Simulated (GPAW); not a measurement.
A run of GPAW 26.7.0 is set up as follows.

File run.py:

```python
from ase import Atoms
from ase.eos import EquationOfState
from ase.io import Trajectory
from ase.units import GPa
from gpaw import GPAW, PW

atoms = Atoms(['Ge', 'Ge', 'Ge', 'Ge'],
              cell=[[4.0504045371, 0.0, 0.0],
                    [-2.0252022685, 3.5077532247, 0.0],
                    [0.0, 0.0, 10.993359]],
              scaled_positions=[[0.6666666667, 0.3333333333, 0.414848],
                                [0.3333333333, 0.6666666667, 0.914848],
                                [0.0, 0.0, 0.477452],
                                [0.0, 0.0, 0.977452]],
              pbc=True)

traj = Trajectory('eos.traj', 'w')
volumes, energies = [], []
for x in [0.94, 0.96, 0.98, 1.0, 1.02, 1.04, 1.06]:
    a = atoms.copy()
    a.set_cell(atoms.cell * x**(1 / 3), scale_atoms=True)
    calc = GPAW(mode=PW(600),
                xc='MGGA_X_R2SCAN+MGGA_C_R2SCAN',
                kpts={'size': (6, 6, 2), 'gamma': True},
                occupations={'name': 'fermi-dirac', 'width': 0.05},
                nbands=18,
                convergence={'density': 1e-05, 'energy': 1e-05},
                maxiter=150,
                txt=f'eos-{x:.2f}.txt')
    a.calc = calc
    energies.append(a.get_potential_energy(force_consistent=True))
    volumes.append(a.get_volume())
    p = -a.get_stress()[:3].mean() / GPa
    calc.write(f'eos-{x:.2f}.gpw')
    traj.write(a)
    print(f'{x:.2f} {volumes[-1]:10.4f} A^3 {energies[-1]:14.6f} eV {p:9.3f} GPa', flush=True)

v0, e0, B = EquationOfState(volumes, energies, eos='birchmurnaghan').fit()
print(f'V0 = {v0:.4f} A^3, E0 = {e0:.6f} eV, B0 = {B / GPa:.2f} GPa')
```

Potentials or basis: GPAW PAW data sets (gpaw-data 1.2.1), pw.

Launch:

```console
$ OMP_NUM_THREADS=1 python run.py
```

(1) Estimate the equilibrium volume.

(2) Predict the bulk modulus at fixed shape and positions.

Results:

(1) 36.96 Å³/atom (rough: see the caveat).

(2) 36 GPa (rough).

Caveat: the cell was scaled at fixed shape and fractional positions, which overstates the stiffness of a crystal with free parameters, most of all of layers and chains; the PAW data sets were made with another functional, which shifts forces and pressure a little.

Cost: the r2SCAN equation of state behind this (4 atoms in its input) took 9.1 min on one thread of Arm Neoverse V2. The host was shared, so the time is rough.
